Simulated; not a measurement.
A sound run on NiI2 (R-3m), no U (DFT, PBE, PAW with the program's default frozen-core files, scalar-relativistic):

```yaml
crystal:
  lattice:
    - [1.946, 1.1235236238, 6.5446666667]
    - [-1.946, 1.1235236238, 6.5446666667]
    - [0.0, -2.2470472477, 6.5446666667]
  atoms:
    - { symbol: Ni, position: [0.0, 0.0, 0.0], spin: 1.5 }
    - { symbol: I, position: [0.25, 0.25, 0.25] }
    - { symbol: I, position: [0.75, 0.75, 0.75] }
magnetization:
  spin_polarized: true
kpoints:
  mp_grid: { grid: [10, 10, 10] }
scf:
  occupations: { method: fermi_dirac, width: 0.1 }
hamiltonian:
  xc: pbe
  pseudopotentials: { kind: paw }
output:
  forces: true
  stress: true
  eigenvalues: true
  hubbard: { sites: [{ species: Ni, l: d }] }
  populations: true
```

It converged in 16 iterations. Site moments (μB): Ni1 1.24, I2 0.21, I3 0.21. Cell moment 1.88 μB. Pressure -0.34 GPa.

The input is then changed, output keys apart:

```diff
+basis:
+  ecutwfc: "25.7 Ry"
```

Q: How does the run end?

A: The run converged. Free energy -20865.7548 eV against -20865.7733 eV, cell moment 1.88 μB, pressure -0.33 GPa. These settings were drawn wide on purpose, so the numbers show their effect and aren't offered as converged values.
```
Warning: basis.ecutwfc = 349.6663132609458 eV is below the records' recommended 420 eV, and the density's cutoff is lower with it unless basis.ecutrho_ratio is high enough to keep the records' density cutoff: compare with a run at a higher cutoff
basis.fft_grid_basis auto: the FFT boxes are laid along the combinations [[1, 0, -1], [0, 1, -1], [0, 0, 1]] of the cell's own vectors, 3.892, 3.892 and 6.920 Å long. The dense box has 24×24×45 points. Along the cell's own vectors, as sized, it would have 45×45×45, 3.52 times as many. Of the 12 symmetry operations that the crystal satisfies within crystal.symmetry.tolerance (time reversal apart; o …
Engine: dft
Pseudopotentials: kind: paw
Pseudopotential: Ni, paw, valence charge 18, recommended cutoff 420 eV (normal), Ni.paw
Pseudopotential: I, paw, valence charge 17, recommended cutoff 420 eV (normal), I.paw
Functional definition: PBE
  parameter kappa = 0.804
  parameter beta = 0.06672455060314922
  exchange = pbe_x(kappa = kappa, mu = beta*pi^2/3)
  correlation = pbe_c(beta = beta)
Crystal: 3 atoms, lattice volume = 85.855 Å³
Basis set: ecut = 349.6663132609458 eV, 1249 PW (Γ), FFT grids on a1−a3, a2−a3, a3, exchange–correlation on 48×48×90 points (8 copies of the dense FFT grid, shifted against one another)
[...]
        0.000000       0.000000      -1.958828
  P = ⅓ Tr σ = -0.3345 GPa (-3.345 kbar)
--- Band table (eV; the first three rows and the last of 232) ---
  k-point 0 ↑: bands = ["-95.4868", "-55.9547", "-55.8362", "-55.8362", "-36.5142", "-36.5142", "-36.5142", "-36.5142", "-36.5062", "-36.5062", "-36.5052", "-36.5050", "-36.5050", "-36.5046", "-5.2267", "-4.2447", "3.0975", "5.0618", "5.0618", "6.3855", "6.3855", "6.5366", "7.6340", "7.8164", "7.8164", "8.3861", "8.3861", "11.9578", "12.9872", "14.8803", "14.8803", "16.6431", "17.0749"]
  k-point 1 ↑: bands = ["-95.4868", "-55.9548", "-55.8363", "-55.8363", "-36.5142", "-36.5142", "-36.5140", "-36.5140", "-36.5063", "-36.5062", "-36.5051", "-36.5051", "-36.5051", "-36.5045", "-5.1494", "-4.2068", "3.2107", "4.9940", "5.0617", "6.2707", "6.3579", "6.4991", "7.3311", "7.5033", "7.7396", "8.1084", "8.2914", "12.4376", "13.4794", "14.4642", "15.1501", "16.3608", "16.8968"]
  k-point 2 ↑: bands = ["-95.4868", "-55.9548", "-55.8365", "-55.8363", "-36.5142", "-36.5142", "-36.5134", "-36.5134", "-36.5063", "-36.5062", "-36.5054", "-36.5052", "-36.5048", "-36.5043", "-4.9311", "-4.1079", "3.5290", "4.8065", "5.0563", "5.5694", "6.3021", "6.4308", "6.7317", "6.9619", "7.5020", "7.9330", "8.1157", "12.7302", "13.8164", "15.0453", "15.6456", "15.7549", "16.6032"]
  k-point 115 ↓: bands = ["-93.9431", "-54.3970", "-54.3574", "-54.3574", "-36.4706", "-36.4706", "-36.4706", "-36.4706", "-36.4634", "-36.4634", "-36.4632", "-36.4632", "-36.4611", "-36.4610", "-4.7346", "-4.4195", "4.5317", "5.7148", "6.3215", "6.3215", "7.2414", "7.2414", "7.3153", "7.8328", "7.8328", "9.5076", "9.5076", "13.4023", "13.5995", "15.3052", "15.3052", "16.3973", "17.2541"]
--- Löwdin populations: 3 sites ---
  site symbol       q [e]    m [muB]
     0     Ni     17.3460     1.1886
     1      I     17.2114     0.3496
     2      I     17.2114     0.3496
  spilling = 0.004446 (of n_electrons = 52.000000)
```

Of two timed runs behind this (inputs of 3 atoms), the shorter took 24 s of wall time and the longer 29 s, on 2 threads of Arm Neoverse V2. Launch command: `dft run input.yaml --threads 2 --pin off --max-ram 6144MiB --backend cpu --events-out ev --progress --plain --runs-dir out`. The hosts were shared, so the times are rough. The program was a development build.
